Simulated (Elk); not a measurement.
The cell is the one relaxed in the Materials Project (mp-11258), not relaxed further here; entries there can be hypothetical.

A run on TbAu: DFT, AM05, all-electron APW+lo, Dirac cores, scalar-relativistic bands (Elk 11.2.3 with local patches). The input:

```
tasks
  0
  110
  115
  15

xctype
  30

rgkmax
  8.0

gmaxvr
  16.0

lmaxapw
  10

lmaxo
  7

lmaxi
  3

nrmtscf
  2.0

nempty
  8

epspot
  1e-06

epsengy
  1e-05

maxscl
  120

hmaxvr
  6.0

lradstp
  4

swidth
  0.002

reducebf
  0.5

spinpol
  .true.

tforce
  .true.

sppath
  './'

avec
  6.78158973225 0.00000000000 0.00000000000
  0.00000000000 6.78158973225 0.00000000000
  0.00000000000 0.00000000000 6.78158973225

atoms
  2
  'Tb.in'
  1
  0.500000000000 0.500000000000 0.500000000000   0.000 0.000 -0.500
  'Au.in'
  1
  0.000000000000 0.000000000000 0.000000000000   0.000 0.000 0.000

ngridk
  8 8 8
```

Sphere radii set in the species files: Tb 2.71, Au 2.71 bohr.

Messages:

```
Error(init0): requested spin-polarised run with spin-unpolarised
 exchange-correlation functional
```

**Question.** Can this result be used?

**Answer.** No result was made: Error(init0): requested spin-polarised run with spin-unpolarised exchange-correlation functional.

The Elk run behind this (2 atoms in its input) lasted 0.02 s of wall time on one thread (processor not recorded).
